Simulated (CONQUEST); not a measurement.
**CdO (Monteponite) under changes of volume**

One of the cells (12.970 Å³/atom); the others are scaled copies at fixed shape and fractional positions:

```xyz
4
Lattice="3.3227 0.0000 0.0000 0.0000 3.3227 0.0000 0.0000 0.0000 4.6990" Properties=species:S:1:pos:R:3 pbc="T T T"
Cd    0.0000    0.0000    0.0000
Cd    1.6613    1.6613    2.3495
O     0.0000    0.0000    2.3495
O     1.6613    1.6613    0.0000
```

- Program: CONQUEST 1.3
- Functional: PBE
- Potentials or basis: PseudoDojo NC PBE, SZ, grid of 36 × 36 × 60 points
- k mesh: 8 × 8 × 6
- Occupations: fermi-dirac, width 0.05 eV
- Spin: no spin polarisation

```csv
volume (Å³/atom),energy over the lowest point (meV/atom),pressure (GPa)
12.191,214.08,34.1
12.451,162.60,29.8
12.710,117.95,25.4
12.970,80.45,21.4
13.229,?,?
13.488,21.87,15.0
13.748,0.00,11.9
```

**Question.** What does the run at 13.229 Å³/atom give?

**Answer.** Energy over the lowest point 48.59 meV/atom; pressure 18.1 GPa.

Worked out: A Birch-Murnaghan fit of order 3 (a polynomial in V^(-2/3)) to the other rows has no minimum within the range. It gives 48.46 meV/atom at 13.229 Å³/atom, against the run's 48.59, and -dE/dV = 18.0 GPa, against 18.1.

Energies are extrapolated to zero smearing.

Caveats: the atomic basis is small; the basis of atomic orbitals isn't converged, which shifts pressures, moduli and gaps; the run breaks the cell's symmetry a little.

Time and hardware: 7 timed runs behind this (PBE equation of state) took 15 to 17 s of wall time each (median 15 s), on one thread of Intel Xeon Platinum 8488C (Sapphire Rapids). Launch command: `Conquest`. The hosts were shared, so the times are rough.
